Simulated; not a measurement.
## ScF3: equation of state with BLYP+D4

Crystal: ScF3.

```
Sc F
1.0
     4.01245    0.00000    0.00000
     0.00000    4.01245    0.00000
     0.00000    0.00000    4.01245
Sc F
1 3
Direct
  0.00000 0.00000 0.00000
  0.00000 0.00000 0.50000
  0.00000 0.50000 0.00000
  0.50000 0.00000 0.00000
```

```json
{"Program": "unnamed code", "Task": "equation of state", "Functional": "BLYP", "Dispersion": "D4", "Potentials or basis": "built-in PAW", "Cutoff": "420 eV", "Density cutoff": "1680 eV", "k mesh": "7 × 7 × 7", "Occupations": "fermi-dirac, width 0.05 eV", "Spin": "no spin polarisation"}
```

The equilibrium volume is 16.71 Å³/atom and the bulk modulus is 92 GPa. The pressure derivative of the bulk modulus is 4.3 (rough: it moves with the points fitted).

Energy against volume, from the lowest point:
| volume (Å³/atom) | energy (meV/atom) |
| --- | --- |
| 15.181 | 47.19 |
| 15.504 | 28.16 |
| 15.827 | 14.54 |
| 16.150 | 5.58 |
| 16.473 | 0.88 |
| 16.796 | 0.00 |
| 17.119 | 2.73 |

All runs of the series together: 6 s on 2 threads of AMD EPYC 7R43 64-Core Processor (Zen 3), with other jobs on the host.

Caveat: the potentials were made for another functional, which shifts forces and pressure. Zero-point motion and thermal expansion aren't in these numbers.
